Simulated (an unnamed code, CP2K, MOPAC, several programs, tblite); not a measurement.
Energy against volume for a 7-atom cell of CdIn2Se4 (P-42m) from a materials database, at fixed shape and fractional coordinates, computed by several methods (PBE and r2SCAN, where shown, with plane waves in the unnamed code); the cell shown is that of r2SCAN. With free coordinates or axes held, a curve is too stiff, and on another method's shape its minimum isn't the method's own volume. Space group P-42m (No. 111), tetragonal; conventional cell a = 5.835 Å, c = 6.030 Å, 29.33 Å³ an atom. Around Cd lie 4 Se at 2.66 Å; around In lie 4 Se at 2.61 Å; around Se lie 2 In at 2.61 Å and 1 Cd at 2.66 Å. Spin-unpolarised throughout; all numbers are computed. Energies count from each curve's lowest point; fits are third-order Birch-Murnaghan.

Space group P-42m (No. 111). a = 5.835 Å, b = 5.835 Å, c = 6.030 Å, α = 90.00°, β = 90.00°, γ = 90.00°
```tsv
atom	site	symmetry	x	y	z
Cd	1a	-42m	0.0000	0.0000	0.0000
In	2f	222.	0.5000	0.0000	0.5000
Se	4n	..m	0.7280	0.2720	0.7639
```

Q: GFN2-xTB (tblite), on the shape of the cell shown, as a cluster of 56 atoms at the zone centre, gives

| V (Å³/atom) | E (meV/atom) |
| --- | --- |
| 25.808 | 62.08 |
| 27.568 | 13.13 |
| 29.328 | 0.00 |
| 31.087 | 11.21 |
| 32.847 | 39.40 |

What equilibrium volume and bulk modulus follow?

A: V₀ = 29.29 Å³ an atom and B₀ = 37 GPa.

PBE/SZV (CP2K), on the shape of the cell shown:
```tsv
V (Å³/atom)	E (meV/atom)
25.808	296.10
27.568	145.81
29.328	56.52
31.087	11.88
32.847	0.00
```
The lowest point is an end point, so the minimum isn't bracketed.

PM7 (MOPAC), on the shape of the cell shown, as a cluster of 56 atoms at the zone centre:
```tsv
V (Å³/atom)	E (meV/atom)
25.808	148.32
27.568	43.19
29.328	0.00
31.087	2.40
32.847	38.82
```
V₀ = 30.08 Å³ an atom and B₀ = 62 GPa.

PBE/DZVP (CP2K), on the shape of the cell shown:

| V (Å³/atom) | E (meV/atom) |
| --- | --- |
| 25.808 | 151.41 |
| 27.568 | 54.05 |
| 29.328 | 8.37 |
| 31.087 | 0.00 |
| 32.847 | 18.52 |

V₀ = 30.67 Å³ an atom and B₀ = 46 GPa.

light PBE (260 eV, its own mesh), on the shape of the cell shown:
```tsv
V (Å³/atom)	E (meV/atom)
26.981	80.85
28.155	36.31
29.328	18.30
30.501	0.00
31.674	8.57
32.847	25.33
```
The points scatter about a smooth fit, as a low cutoff and a light mesh can make them, so no fit is quoted.

Wall time of the runs, where recorded: PBE single point in the unnamed code (6 runs, 7 atoms), 1.1 to 2.4 s each on 2 threads. They ran on Arm Neoverse V2. The hosts were shared, so the times are rough. The unnamed code was a development build.
